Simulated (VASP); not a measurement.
# CsBr (Fm-3m) in VASP: notebook, part 2 of 2

VASP 6.6.1. Earlier steps stand in the parts before.

### 3 Single point, PBEsol (Rb replaced by Cs, lengths x 1.042, strained and moved within the space group)

INCAR reads:

```
PREC = Accurate ; ENCUT = 520
EDIFF = 1E-6 ; ISMEAR = 0
SIGMA = 0.1 ; LREAL = F
LASPH = T ; NELM = 80
ALGO = Normal ; ISIF = 2
LWAVE = F ; LCHARG = T
GGA = PS ; LELF = T
LVHAR = T ; NBANDS = 15
```

KPOINTS reads:

```
Automatic mesh
0
Gamma
  4 4 4
```

POSCAR reads:

```
CsBr
1.0
    0.0000000000      3.4672353704      3.4672353704
    3.4672353704      0.0000000000      3.4672353704
    3.4672353704      3.4672353704      0.0000000000
Cs Br
1 1
Direct
    0.0000000000      0.0000000000      0.0000000000
    0.5000000000      0.5000000000      0.5000000000
```

Potentials or basis: VASP PAW PBE potentials, release 64 (Cs_sv, Br).

Started as:

```console
$ cat potpaw_PBE.64/Cs_sv/POTCAR potpaw_PBE.64/Br/POTCAR > POTCAR
$ mpirun -np 1 vasp_std > vasp.out
```

OUTCAR:

```text
PREC = Accurate
   ENCUT = 520
   EDIFF = 1E-6
   ISMEAR = 0
   LREAL = F
   LASPH = T
   NELM = 80
   ISIF = 2
   GGA = PS

 ion  position               nearest neighbor table
   1  0.000  0.000  0.000-
   2  0.500  0.500  0.500-

  LATTYP: Found a face centered cubic cell.
 ALAT       =     6.9344707408

  Lattice vectors:

 A1 = (   0.0000000000,   3.4672353704,   3.4672353704)
 A2 = (   3.4672353704,   0.0000000000,   3.4672353704)
 A3 = (   3.4672353704,   3.4672353704,   0.0000000000)

Analysis of symmetry for initial positions (statically):
=====================================================================
 Subroutine PRICEL returns:
 Original cell was already a primitive cell.

 Routine SETGRP: Setting up the symmetry group for a
 face centered cubic supercell.

 Subroutine GETGRP returns: Found 48 space group operations
 (whereof 48 operations were pure point group operations)
 out of a pool of 48 trial point group operations.

The static configuration has the point symmetry O_h .
[... 154 lines left out ...]
      1     -20.0999      2.00000
      2     -13.1985      2.00000
      3      -6.8421      2.00000
      4      -6.8421      2.00000
      5      -6.8421      2.00000
      6      -1.0327      2.00000
      7      -1.0327      2.00000
      8      -1.0327      2.00000
      9       3.5598      0.00000
     10       5.3733      0.00000
     11       5.3733      0.00000
     12       5.3733      0.00000
     13       6.2714      0.00000
     14       6.2714      0.00000
[... 113 lines left out ...]
      2     -13.2402      2.00000
      3      -7.2213      2.00000
      4      -7.2213      2.00000
      5      -6.8380      2.00000
      6      -1.6246      2.00000
      7      -1.0475      2.00000
      8      -1.0475      2.00000
      9       5.3706      0.00000
     10       5.3706      0.00000
     11       6.8411      0.00000
     12       7.6710      0.00000
     13       9.0566      0.00000
     14       9.3822      0.00000
     15      10.6307      0.00000

------------------------ aborting loop because EDIFF is reached ----------------------------------------

  FORCE on cell =-STRESS in cart. coord.  units (eV):
  Direction    XX          YY          ZZ          XY          YZ          ZX
  --------------------------------------------------------------------------------------
  -------------------------------------------------------------------------------------
  Total        1.0040155      1.0040155      1.0040155      0.0000000      0.0000000     -0.0000000
  in kB       19.2961665     19.2961665     19.2961665      0.0000000      0.0000000     -0.0000000
  external PRESSURE =      19.2961665 kB  Pullay stress =       0.0000000 kB

 VOLUME and BASIS-vectors are now :
 -----------------------------------------------------------------------------
  energy-cutoff  :      520.00
  volume of cell :       83.36
      direct lattice vectors                 reciprocal lattice vectors
     0.000000000  3.467235370  3.467235370    -0.144207112  0.144207112  0.144207112
     3.467235370  0.000000000  3.467235370     0.144207112 -0.144207112  0.144207112
     3.467235370  3.467235370  0.000000000     0.144207112  0.144207112 -0.144207112

 POSITION                                       TOTAL-FORCE (eV/Angst)
 -----------------------------------------------------------------------------------
      0.00000      0.00000      0.00000        -0.000000      0.000000     -0.000000
      3.46724      3.46724      3.46724         0.000000     -0.000000      0.000000
 -----------------------------------------------------------------------------------
    total drift:                                0.000000      0.000000      0.000000

  FREE ENERGIE OF THE ION-ELECTRON SYSTEM (eV)
  ---------------------------------------------------
  free  energy   TOTEN  =        -6.3038802692 eV

  energy  without entropy=       -6.3038802692  energy(sigma->0) =       -6.30388027
```

OSZICAR:

```text
N       E                     dE             d eps       ncg     rms          rms(c)
DAV:   1     0.985700312838E+02    0.98570E+02   -0.65121E+03   240   0.892E+02
DAV:   2     0.220125632273E+01   -0.96369E+02   -0.89155E+02   342   0.163E+02
DAV:   3    -0.644338687012E+01   -0.86446E+01   -0.86123E+01   296   0.522E+01
DAV:   4    -0.652932522897E+01   -0.85938E-01   -0.85920E-01   289   0.619E+00
DAV:   5    -0.652990426156E+01   -0.57903E-03   -0.57902E-03   317   0.515E-01    0.195E+00
DAV:   6    -0.631060660303E+01    0.21930E+00   -0.25354E-01   275   0.253E+00    0.103E+00
DAV:   7    -0.629234318580E+01    0.18263E-01   -0.12701E-01   296   0.170E+00    0.582E-01
DAV:   8    -0.630278157295E+01   -0.10438E-01   -0.12613E-02   254   0.670E-01    0.104E-01
DAV:   9    -0.630353042855E+01   -0.74886E-03   -0.18356E-03   296   0.225E-01    0.653E-02
DAV:  10    -0.630386212918E+01   -0.33170E-03   -0.44864E-04   254   0.112E-01    0.285E-02
DAV:  11    -0.630387491757E+01   -0.12788E-04   -0.58869E-05   275   0.418E-02    0.617E-03
DAV:  12    -0.630388024029E+01   -0.53227E-05   -0.97427E-06   254   0.185E-02    0.333E-03
DAV:  13    -0.630388026923E+01   -0.28931E-07   -0.83947E-07   253   0.442E-03
   1 F= -.63038803E+01 E0= -.63038803E+01  d E =-.184066E-14
```

It took 12 s on 1 thread of Intel Xeon Platinum 8375C at 2.90GHz (Ice Lake), shared host; peak memory 0.2 GiB.

Results:

- Free energy: -6.3039 eV
- Pressure: 1.9 GPa
- Band gap on the k mesh: 4.56 eV, indirect (least direct gap 4.59 eV)

Caveat: the PAW data sets were made with another functional, which shifts forces and pressure a little; spin-orbit coupling is left out, which moves the levels of the heavy elements. A k mesh can miss the band edges.
